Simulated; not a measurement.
**Al$_{3}$GaN$_{4}$: a jump of Ga**

Level of theory: DFT PBE, scalar-relativistic, plane waves, PAW. Settings: 420 eV cutoff, 2×2×2 k-mesh, Gaussian smearing of 0.02 eV, no spin polarisation.

Host crystal, relaxed:

```
Al Ga N
1.0
     4.43865    0.00000    0.00000
     0.00000    4.43865    0.00000
     0.00000    0.00000    4.43865
Al Ga N
3 1 4
Cartesian
  2.2193 2.2193 0.0000
  2.2193 0.0000 2.2193
  0.0000 2.2193 2.2193
  0.0000 0.0000 0.0000
  3.3026 3.3026 1.1361
  3.3026 1.1361 3.3026
  1.1361 3.3026 3.3026
  1.1361 1.1361 1.1361
```

In a supercell of 16 host sites, interstitial Ga hops to an equivalent place, moving 1.01 Å between the relaxed ends. Climbing-image nudged elastic band at fixed cell with images 0 (start) to 6 (end), the path measured over all atoms, converged to 0.05 eV/Å; the order of the saddle wasn't checked, and the small cell leaves errors of about a tenth of an eV.

Supercell rows in host cell vectors: -1 1 0; 0 1 -1; -1 0 -1. Ga was set at (0.250, 0.250, 0.750) of the host cell.

At the relaxed start Ga has 1 N at 1.86 Å, 1 N at 1.97 Å, 2 N at 2.07 Å, 1 Ga at 2.27 Å, 1 Al at 2.41 Å.

A cell with an odd number of electrons and no spin polarisation is a metal by construction and may be lower with spin.

Task: What barrier does the band give, and what surrounds the atom at the top?

Result: 1.15 eV at image 3, where Ga has 2 N at 1.87 Å, 2 N at 1.93 Å, 1 Al at 2.38 Å, 2 Al at 2.42 Å.

Cost: 1 run of about 5.4 core-minutes, on Arm Neoverse N1 (shared hosts).